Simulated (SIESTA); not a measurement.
# MgBr2 under changes of volume

One of the cells (26.232 Å³/atom); the others are scaled copies at fixed shape and fractional positions:

```
CELL_PARAMETERS angstrom
3.81000 0.00000 0.00000
-1.90500 3.29956 0.00000
0.00000 0.00000 6.26000
ATOMIC_POSITIONS crystal
Br 0.66667 0.33333 0.75000
Br 0.33333 0.66667 0.25000
Mg 0.00000 0.00000 0.00000
```

```yaml
Program: SIESTA 5.4.2
Functional: LDA
Potentials_or_basis: PseudoDojo 0.4 standard (LDA files)
Basis: DZP (energy shift 0.003 Ry; two zetas on semicore shells)
Grid_cutoff: 800 Ry
Energy_shift: 0.003 Ry
k_mesh: 8 × 8 × 5
Occupations: fermi-dirac, width 0.05 eV
Spin: no spin polarisation
```

```csv
volume (Å³/atom),energy over the lowest point (meV/atom),pressure (GPa),gap on the mesh (eV),largest force (eV/Å)
24.658,2.61,1.3,4.45,0.161
25.183,0.00,0.3,4.34,0.037
25.707,0.46,-0.6,4.24,0.077
26.232,3.70,-1.4,4.15,0.184
26.757,9.42,-2.1,4.06,0.284
27.281,17.39,-2.7,3.97,0.376
27.806,?,?,?,?
```

**Question.** What does the run at 27.806 Å³/atom give?

**Answer.** Energy over the lowest point 27.39 meV/atom; pressure -3.3 GPa; gap on the mesh 3.89 eV; largest force 0.463 eV/Å.

Worked out: A Birch-Murnaghan fit of order 3 (a polynomial in V^(-2/3)) to the other rows has its minimum at 25.36 Å³/atom with B0 = V·E''(V) = 44 GPa and B' = 4.0 at fixed shape and positions, which overstates the stiffness. It gives 27.40 meV/atom at 27.806 Å³/atom, against the run's 27.39, and -dE/dV = -3.3 GPa, against -3.3. A straight line through the other rows of the gap, of slope -4.71 eV per unit of ln V (its deformation potential), extrapolates to 3.88 eV, against the run's 3.89.

Energies are extrapolated to zero smearing.

Caveats: an odd mesh through Γ misses points on the zone boundary, where band edges often lie; the cell's inner coordinates are idealised or old, which leaves forces on the atoms; the basis of atomic orbitals isn't converged, which shifts pressures, moduli and gaps. Spin-orbit coupling on Br is left out.

Cost: 7 timed runs behind this (LDA single point; inputs of 3 atoms) took 63 to 70 s of wall time each (median 67 s), on one thread of Intel Xeon at 2.5 GHz (Skylake/Cascade Lake). Launch command of the longest: `siesta < MgBr2.fdf > MgBr2.out 2>&1`. The hosts were shared with other jobs.
